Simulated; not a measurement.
# MgTe: what changed settings do

The reference input for the program (plane-wave DFT with PAW):

```yaml
crystal:
  lattice:
    - [0.0, 3.2319988239, 3.2319988239]
    - [3.2319988239, 0.0, 3.2319988239]
    - [3.2319988239, 3.2319988239, 0.0]
  atoms:
    - { symbol: Mg, position: [0.0, 0.0, 0.0] }
    - { symbol: Te, position: [0.75, 0.75, 0.75] }
basis:
  ecutwfc: 420
kpoints:
  mp_grid: { grid: [4, 4, 4] }
hamiltonian:
  xc: pbe
scf:
  occupations: { method: gaussian, width: 0.1 }
output:
  forces: true
  stress: true
  eigenvalues: true
```

Command:

```bash
dft run input.yaml --threads 1 --pin off --max-ram 1331MiB --backend cpu --events-out ev --progress --plain --runs-dir out
```

The run converges in 6 SCF iterations on 8 irreducible k-points: pressure 0.86 GPa, gap on the sampled k-points 2.42 eV.

Settings here are deliberately varied, not converged. Each trial's input is given as a difference from the reference's; energies are extrapolated to zero smearing where there is one, and pressure is positive in compression.

Question: Trial 1:

```diff
 kpoints:
-  mp_grid: { grid: [4, 4, 4] }
+  mp_grid: { kspacing: 0.33 }
 scf:
+  max_iter: 30
+  convergence: { dr2_threshold: "1e-11 eV" }
```

What does the program give?

Answer: The run converges in 7 SCF iterations on 16 irreducible k-points: energy 13.5 meV per atom below the reference, pressure 0.74 GPa, gap on the sampled k-points 2.42 eV.

Question: Trial 2 (origin moved):

```diff
 crystal:
   atoms:
-    - { symbol: Mg, position: [0.0, 0.0, 0.0] }
-    - { symbol: Te, position: [0.75, 0.75, 0.75] }
+    - { symbol: Mg, position: [0.494, 0.007, 0.061] }
+    - { symbol: Te, position: [1.244, 0.757, 0.811] }
 hamiltonian:
+  dispersion: d4
 scf:
+  n_extra_bands: 3
```

How does this run end?

Answer: The run converges in 6 SCF iterations on 8 irreducible k-points: pressure -0.59 GPa, gap on the sampled k-points 2.42 eV.

Question: Trial 3:

```diff
 basis:
-  ecutwfc: 420
+  ecutwfc: 350
 kpoints:
-  mp_grid: { grid: [4, 4, 4] }
+  mp_grid: { kspacing: 0.58 }
 scf:
+  max_iter: 80
+  convergence: { dr2_threshold: "1e-5 eV" }
+relax:
+  adjacent_minimum: "off"
+  f_tol: 0.05
+  max_steps: 5
+magnetization:
+  spin_polarized: true
+  initial_magnetization: 0.0
+  spin_locking: { lock_magnetization: hard }
```

How does this run end?

Answer: The relaxation ends after 1 step and 6 SCF iterations, 0.00 meV per atom in free energy under its start, at 33.76 Å³/atom: energy 59.3 meV per atom above the reference, pressure 1.28 GPa, gap on the sampled k-points 2.40 eV, cell moment 0.00 μB. It warns that the cutoff lies under the recommended one, 420 eV for these potentials; that the SCF threshold is loose for the forces; that no starting moments were given; that the SCF threshold is loose for the stress.

Question: Trial 4:

```diff
 basis:
+  ecutrho_ratio: 3
 kpoints:
-  mp_grid: { grid: [4, 4, 4] }
+  mp_grid: { kspacing: 0.74 }
+  band_path: { path: [[0, 0, 0], [0.5, 0, 0], [0.5, 0.5, 0.5]], npoints: 8 }
 scf:
-  occupations: { method: gaussian, width: 0.1 }
+  occupations: { method: fixed }
+  mixing: { algorithm: msr1, beta: 0.52 }
+  max_iter: 95
```

How does this run end?

Answer: The run converges in 6 SCF iterations on 4 irreducible k-points: energy 57.6 meV per atom above the reference, pressure 1.28 GPa, gap on the sampled k-points 2.40 eV. It warns that the density cutoff lies under the recommended one.

Question: Trial 5:

```diff
 hamiltonian:
-  xc: pbe
+  xc: lda
```

What does the program give?

Answer: The run converges in 6 SCF iterations on 8 irreducible k-points: pressure -1.45 GPa, gap on the sampled k-points 2.17 eV.

Question: Trial 6:

```diff
 basis:
-  ecutwfc: 420
+  ecutwfc: 240
 scf:
-  occupations: { method: gaussian, width: 0.1 }
+  occupations: { method: tetrahedron }
```

How does this run end?

Answer: The run converges in 6 SCF iterations on 8 irreducible k-points: energy 862 meV per atom above the reference, pressure 0.85 GPa (unreliable at so low a cutoff), gap on the sampled k-points 2.37 eV. It warns that the printed bands weren't solved further after the SCF; that the cutoff lies under the recommended one, 420 eV for these potentials; that forces and stress under tetrahedra may miss the energy's slope.

Question: Trial 7:

```diff
-basis:
-  ecutwfc: 420
+basis: {}
 kpoints:
+  band_path: { path: ["Γ", Q, X], npoints: 5 }
 hamiltonian:
-  xc: pbe
+  xc: rpbe
+  pseudopotentials: { kind: nc }
 scf:
+  max_iter: 85
```

How does this run end?

Answer: The program refuses the input:

```text
Error: invalid value for `kpoints.band_path.path`: band-path label `Q` is not a tabulated point of the FCC Brillouin zone — supply the fractional reciprocal coordinate `[kx, ky, kz]` instead
```

Next try, with these keys changed back:

```diff
 kpoints:
-  band_path: { path: ["Γ", Q, X], npoints: 5 }
```

The run converges in 7 SCF iterations on 8 irreducible k-points: at 1143 eV, the cutoff that these potentials take when none is typed, pressure 2.05 GPa, gap on the sampled k-points 2.61 eV.

Question: Trial 8 (volume scaled):

```diff
 crystal:
   lattice:
-    - [0.0, 3.2319988239, 3.2319988239]
-    - [3.2319988239, 0.0, 3.2319988239]
-    - [3.2319988239, 3.2319988239, 0.0]
+    - [0.0, 3.2309211316, 3.2309211316]
+    - [3.2309211316, 0.0, 3.2309211316]
+    - [3.2309211316, 3.2309211316, 0.0]
+  symmetry: { detect: true }
 basis:
-  ecutwfc: 420
+  ecutwfc: "21 Ha"
+  ecutrho_ratio: 8
 kpoints:
-  mp_grid: { grid: [4, 4, 4] }
+  mp_grid: { kspacing: 1.1 }
 scf:
-  occupations: { method: gaussian, width: 0.1 }
+  occupations: { method: tetrahedron }
+  mixing: { ndim: 4 }
+  initial_density: { chi_scale: 0, normalization: atom }
+  max_iter: 62
```

What happens?

Answer: The run converges in 7 SCF iterations on 3 irreducible k-points: energy 436 meV per atom above the reference, pressure 3.55 GPa, gap on the sampled k-points 2.36 eV. It warns that the printed bands weren't solved further after the SCF; that forces and stress under tetrahedra may miss the energy's slope.

Question: Trial 9:

```diff
 hamiltonian:
-  xc: pbe
+  xc: pbesol
```

What does the program give?

Answer: The run converges in 6 SCF iterations on 8 irreducible k-points: pressure -0.28 GPa, gap on the sampled k-points 2.29 eV.

Question: Trial 10:

```diff
 basis:
-  ecutwfc: 420
+  ecutwfc: "13 Ha"
+  ecutrho_ratio: 6
```

What does the program give?

Answer: The run converges in 6 SCF iterations on 8 irreducible k-points: energy 1.40 meV per atom above the reference, pressure 0.86 GPa, gap on the sampled k-points 2.42 eV. It warns that the cutoff lies under the recommended one, 420 eV for these potentials.

Question: Trial 11:

```diff
 kpoints:
-  mp_grid: { grid: [4, 4, 4] }
+  mp_grid: { grid: [2, 2, 2] }
+  band_path: { path: [[0, 0, 0], [0.5, 0, 0], [0.5, 0.5, 0.5]], npoints: 8 }
 hamiltonian:
-  xc: pbe
+  xc: lda
 scf:
+  mixing: { beta: 0.55, preconditioner: kerker_dos, globalisation: backtrack }
+  initial_density: { chi_scale: 0, normalization: atom }
+  max_iter: 84
 output:
+  populations: true
+magnetization:
+  spin_polarized: true
+  initial_magnetization: 2.0
+  spin_locking: { lock_magnetization: hard }
```

What does the program give?

Answer: The run converges in 28 SCF iterations on 3 irreducible k-points: pressure 4.49 GPa, no gap, cell moment 2.00 μB. It warns that the state wasn't tested for a lower one; that the SCF threshold is loose for the stress.

Question: Trial 12 (one atom moved):

```diff
 crystal:
   atoms:
-    - { symbol: Te, position: [0.75, 0.75, 0.75] }
+    - { symbol: Te, position: [0.7809406053, 0.7190593947, 0.7809406053] }
 basis:
+  xc_grid: 3
 kpoints:
-  mp_grid: { grid: [4, 4, 4] }
+  mp_grid: { grid: [4, 1, 5] }
 hamiltonian:
-  xc: pbe
+  xc: revpbe
 scf:
-  occupations: { method: gaussian, width: 0.1 }
+  occupations: { method: cold, width: "0.01 Ry" }
+  max_iter: 30
+  convergence: { dr2_threshold: "1e-5 eV" }
```

What happens?

Answer: The run converges in 5 SCF iterations on 11 irreducible k-points: pressure 5.22 GPa, largest force 0.699 eV/Å, gap on the sampled k-points 2.30 eV. It warns that the SCF threshold is loose for the forces; that the SCF threshold is loose for the stress; that the mesh lowers the symmetry. Forces of revPBE on these PAW sets can be off by 10 %.

Wall times with 2 atoms in the input, where recorded: PBE relaxation, 1.9 s; PBEsol single point, 2.3 s; PBE+D4 single point, 2.3 s; PBE single point (6 runs), 1.4 to 3.8 s each; revPBE single point, 3.3 s; LDA single point (2 runs), 2 to 7 s each; RPBE single point, 7.2 s. They ran on one thread (processor not recorded). Each time covers all that its run computed. The program was a development build.
